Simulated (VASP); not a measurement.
CuPt7:

```
CELL_PARAMETERS angstrom
0.00000 3.90640 3.90640
3.90640 0.00000 3.90640
3.90640 3.90640 0.00000
ATOMIC_POSITIONS crystal
Cu 0.50000 0.50000 0.50000
Pt 0.00000 0.00000 0.00000
Pt 0.00000 0.50000 0.00000
Pt 0.50000 0.00000 0.00000
Pt 0.00000 0.50000 0.50000
Pt 0.50000 0.00000 0.50000
Pt 0.00000 0.00000 0.50000
Pt 0.50000 0.50000 0.00000
```

The cell comes from a database or a generator and needn't be the stable form of this composition.

| Property | Result |
| --- | --- |
| Program | VASP 6.6.1 |
| Task | relaxation of cell and atoms |
| Functional | PBE |
| Potentials or basis | VASP PAW PBE potentials, release 64 (Cu, Pt) |
| Cutoff | 600 eV |
| k mesh | 4 × 4 × 4 |
| Occupations | gaussian, width 0.1 eV |
| Spin | no spin polarisation |

At the start: pressure 4.6 GPa; volume 14.90 Å³/atom.

Q: How do energy, volume and symmetry change on relaxing?

A: Over 3 steps the energy falls by 3.8 meV/atom and the volume is 15.18 Å³/atom (+1.9 %); space group Fm-3m (No. 225, to 0.05 Å).

The path:
| step | energy change (eV) | largest force (eV/Å) | pressure (GPa) | volume (Å³) |
| --- | --- | --- | --- | --- |
| 1 | 0.0000 | 0.0000 | 4.58 | 119.22 |
| 2 | 0.1258 | 0.0000 | -8.92 | 126.72 |
| 3 | -0.0308 | 0.0000 | -0.04 | 121.44 |

Final structure:
```xyz
8
Lattice="0.0000 3.9305 3.9305 3.9305 0.0000 3.9305 3.9305 3.9305 0.0000" Properties=species:S:1:pos:R:3 pbc="T T T"
Cu    3.9305    3.9305    3.9305
Pt    0.0000    0.0000    0.0000
Pt    1.9652    0.0000    1.9652
Pt    0.0000    1.9652    1.9652
Pt    3.9305    1.9652    1.9652
Pt    1.9652    3.9305    1.9652
Pt    1.9652    1.9652    0.0000
Pt    1.9652    1.9652    3.9305
```

Cost: the PBE cell relaxation behind this (8 atoms in its input) took 2.5 min of wall time on one MPI rank of Intel Xeon 6975P-C (Granite Rapids). The command was `mpirun -np 1 vasp_std > vasp.out`. The host was shared with other jobs, which can slow a run.
